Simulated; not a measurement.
MgTe: the effect of functional

The system is MgTe.

```
CELL_PARAMETERS angstrom
4.60865 0.00000 0.00000
-2.30432 3.99121 0.00000
0.00000 0.00000 7.47376
ATOMIC_POSITIONS crystal
Te 0.66667 0.33333 0.88500
Te 0.33333 0.66667 0.38500
Mg 0.66667 0.33333 0.50000
Mg 0.33333 0.66667 0.00000
```

The cell isn't the ideal one: volume scaled by 1.06.

Alike in all runs:

```yaml
Program: an electronic-structure code
Task: single point
Potentials_or_basis: built-in PAW
k_mesh: 7 × 7 × 4
Occupations: fermi-dirac, width 0.05 eV
Spin: no spin polarisation
```

Task: One run gave: gap on the mesh 2.99 eV; pressure -0.6 GPa; largest force 0.21 eV/Å. Which functional did it use?
A. LDA
B. PBE
C. r2SCAN
D. PBEsol

Result: C.

| functional | cutoff | gap on the mesh (eV) | pressure (GPa) | largest force (eV/Å) |
| --- | --- | --- | --- | --- |
| PBEsol | 420 eV (not typed: the program's choice for these potentials) | 2.18 | -1.0 | 0.19 |
| r2SCAN | 500 eV (not typed: the program's choice for these potentials) | 2.99 | -0.6 | 0.21 |
| LDA | 420 eV (not typed: the program's choice for these potentials) | 2.06 | -2.1 | 0.19 |
| PBE | 420 eV (not typed: the program's choice for these potentials) | 2.30 | 0.1 | 0.20 |

Caveats: odd divisions of the mesh miss points on the zone boundary, where band edges often lie, so the gap on the mesh can be too wide; spin-orbit coupling is left out, which moves the levels of the heavy elements; the PAW data sets come from PBE, with cores solved anew for the run's functional, which leaves a small shift of forces and pressure (some runs).

Wall times with 4 atoms in the input: PBE single point, 7 s; LDA single point, 7.2 s; PBEsol single point, 8.5 s; r2SCAN single point, 21 s. They ran on one thread of Intel Xeon at 2.3 GHz. Launch command: `dft run input.yaml --threads 1 --pin off --max-ram 3584MiB --backend cpu --events-out ev --progress --plain --runs-dir out`. This isn't a like-for-like benchmark. The hosts were shared, so the times are rough. The program was a development build.
